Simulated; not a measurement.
**NbIr: band structure with r2SCAN**

Crystal: NbIr.

```
Ir Nb
1.0
     2.85035    0.00000    0.00000
     0.00000    2.85035    0.00000
     0.00000    0.00000    3.86100
Ir Nb
1 1
Direct
  0.00000 0.00000 0.00000
  0.50000 0.50000 0.50000
```

```yaml
Program: an electronic-structure code
Task: band structure
Functional: r2SCAN
Potentials_or_basis: built-in PAW
Cutoff: "500 eV (not typed: the program's choice for these potentials)"
k_mesh: 9 × 9 × 7
Occupations: fermi-dirac, width 0.05 eV
Spin: no spin polarisation
Path: "[[\"G\", \"X\", \"M\", \"G\", \"Z\", \"R\", \"A\", \"Z\"], [\"X\", \"R\"], [\"M\", \"A\"]]"
Points_for_each_segment_of_the_path: 14
```

* Pressure: 2.6 GPa
* Band gap on the k mesh: none (metal or under the smearing width)

Stress tensor (GPa, compression positive):
```
2.16 0.00 0.00
0.00 2.16 0.00
0.00 0.00 3.50
```

Levels at the corners of the path, in eV from the Fermi level:
| point | band 12 | band 13 | band 14 | band 15 | band 16 | band 17 | band 18 | band 19 |
| --- | --- | --- | --- | --- | --- | --- | --- | --- |
| Γ | -2.36 | -2.36 | -0.97 | -0.34 | 1.67 | 3.97 | 4.70 | 4.70 |
| X | -3.36 | -1.92 | -1.88 | -1.54 | -1.11 | 1.37 | 2.86 | 2.98 |
| M | -5.58 | 1.58 | 2.25 | 2.97 | 2.97 | 4.49 | 4.49 | 4.53 |
| Γ | -2.36 | -2.36 | -0.97 | -0.34 | 1.67 | 3.97 | 4.70 | 4.70 |
| Z | -2.64 | -2.08 | -1.43 | -1.43 | -0.11 | 1.19 | 1.94 | 1.94 |
| R | -2.67 | -2.44 | -0.39 | 0.50 | 1.24 | 1.82 | 3.81 | 4.58 |
| A | -3.66 | -2.22 | -2.22 | -1.36 | 1.59 | 2.81 | 6.15 | 7.13 |
| Z | -2.64 | -2.08 | -1.43 | -1.43 | -0.11 | 1.19 | 1.94 | 1.94 |
| X | -3.36 | -1.92 | -1.88 | -1.54 | -1.11 | 1.37 | 2.86 | 2.98 |
| R | -2.67 | -2.44 | -0.39 | 0.50 | 1.24 | 1.82 | 3.81 | 4.58 |
| M | -5.58 | 1.58 | 2.25 | 2.97 | 2.97 | 4.49 | 4.49 | 4.53 |
| A | -3.66 | -2.22 | -2.22 | -1.36 | 1.59 | 2.81 | 6.15 | 7.13 |

It took 4.5 s on 2 threads of Arm Neoverse V2, on a shared host, peak memory 0.4 GiB.

Caveat: spin-orbit coupling is left out, which moves the levels of the heavy elements; the PAW data sets come from PBE, with cores solved anew for the run's functional, which leaves a small shift of forces and pressure.
